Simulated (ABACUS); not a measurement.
Crystal: I.

```
I
1.0
     0.00000    2.36560    3.90984
     2.19225    0.00000    3.90984
     2.19225    2.36560    0.00000
I
1
Direct
  0.00000 0.00000 0.00000
```

- Program: ABACUS 3.10.1
- Task: relaxation of cell and atoms
- Functional: HCTH407
- Potentials or basis: SG15 ONCV 1.2 PBE
- Cutoff: 966 eV
- Density cutoff: 3864 eV
- Basis: plane waves
- k mesh: 7 × 7 × 7
- Occupations: fermi-dirac, width 0.05 eV
- Spin: no spin polarisation

At the start: pressure 3.0 GPa; volume 40.55 Å³/atom.

Question: How do energy, volume and symmetry change on relaxing?

Answer: Over 22 steps the energy falls by 125.1 meV/atom and the volume is 54.75 Å³/atom (+35.0 %); space group Fmmm (No. 69, to 0.05 Å).

The path:
```tsv
step	energy change (eV)	largest force (eV/Å)	pressure (GPa)	volume (Å³)
1	0.0000	0.0000	3.02	40.55
2	-0.0226	0.0000	2.21	41.90
3	-0.0704	0.0000	0.18	47.22
4	-0.0819	0.0000	-0.13	49.12
5	-0.0984	0.0000	-0.57	53.33
6	-0.1077	0.0000	-0.48	54.63
7	-0.1211	0.0000	-0.09	64.06
8	-0.1218	0.0000	0.02	64.68
9	-0.0809	0.0000	1.17	73.17
10	-0.1212	0.0000	-0.04	65.65
11	-0.1078	0.0000	-0.87	57.91
12	-0.1210	0.0000	-0.45	62.10
13	-0.1222	0.0000	-0.33	61.53
14	-0.1213	0.0000	-0.46	61.91
15	-0.1216	0.0000	-0.46	61.79
16	-0.1136	0.0000	0.06	52.18
17	-0.1236	0.0000	-0.27	57.60
18	-0.1244	0.0000	-0.23	56.46
19	-0.1083	0.0000	0.32	50.22
20	-0.1249	0.0000	-0.13	55.25
21	-0.1250	0.0000	-0.10	55.04
22	-0.1251	0.0000	-0.01	54.75
```

Final structure:
```xyz
1
Lattice="0.0000 2.3898 4.9350 2.3212 0.0000 4.9350 2.3212 2.3898 0.0000" Properties=species:S:1:pos:R:3 pbc="T T T"
I     0.0000    0.0000    0.0000
```

Caveat: the volume moved by over 15 %; the potentials were made for another functional, which shifts forces and pressure; an odd number of electrons without spin polarisation forces a metal; a magnetic or distorted state may lie lower.

The HCTH407 cell relaxation behind this took 4.9 min of wall time on 4 MPI ranks of Intel Xeon 6975P-C (Granite Rapids). The host was shared, so the time is rough.
